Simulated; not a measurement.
# AlGaN2 (P3m1), random displacements

Theory: DFT PBE, scalar-relativistic, plane waves, PAW. The runs took a 420 eV cutoff, a Γ-centred 6×6×4 mesh and Gaussian smearing (0.05 eV). The mesh is coarse. No spin polarisation. Energies are free energies at this smearing, counted from the undisturbed cell; pressure is positive in compression.

The starting cell (as given, not relaxed at this level, and it needn't be the usual structure):

```
CELL_PARAMETERS angstrom
3.14528 0.00000 0.00000
-1.57264 2.72389 0.00000
0.00000 0.00000 5.09689
ATOMIC_POSITIONS crystal
Al 0.00000 0.00000 0.99926
Ga 0.66667 0.33333 0.49717
N 0.66667 0.33333 0.11180
N 0.00000 0.00000 0.62816
```

The atoms are displaced (Å, in the unstrained cell):

| atom | ux | uy | uz |
| --- | --- | --- | --- |
| Al1 | -0.023 | -0.162 | 0.068 |
| Ga2 | 0.066 | 0.110 | 0.080 |
| N3 | 0.189 | 0.036 | -0.037 |
| N4 | -0.232 | 0.016 | -0.112 |

Strain (Voigt, engineering shear): (-0.0041, -0.0063, 0.0125, -0.0090, 0.0159, -0.0041).

Task: What are the energy change, the stress and the forces?

Result: ΔE = 407.6 meV/atom; stress (xx, yy, zz, yz, xz, xy; compression positive) (16.12, 41.42, -0.29, -3.79, 2.75, -23.88) GPa; gap on the mesh 2.45 eV.
| atom | Fx (eV/Å) | Fy | Fz |
| --- | --- | --- | --- |
| Al1 | 1.06 | 3.81 | -1.92 |
| Ga2 | -4.01 | 0.42 | -2.57 |
| N3 | -1.77 | -3.17 | 1.36 |
| N4 | 4.71 | -1.06 | 3.14 |

Cost: 1 run of about 0.053 core-minutes, on Intel Xeon 6975P-C (Granite Rapids) (shared hosts).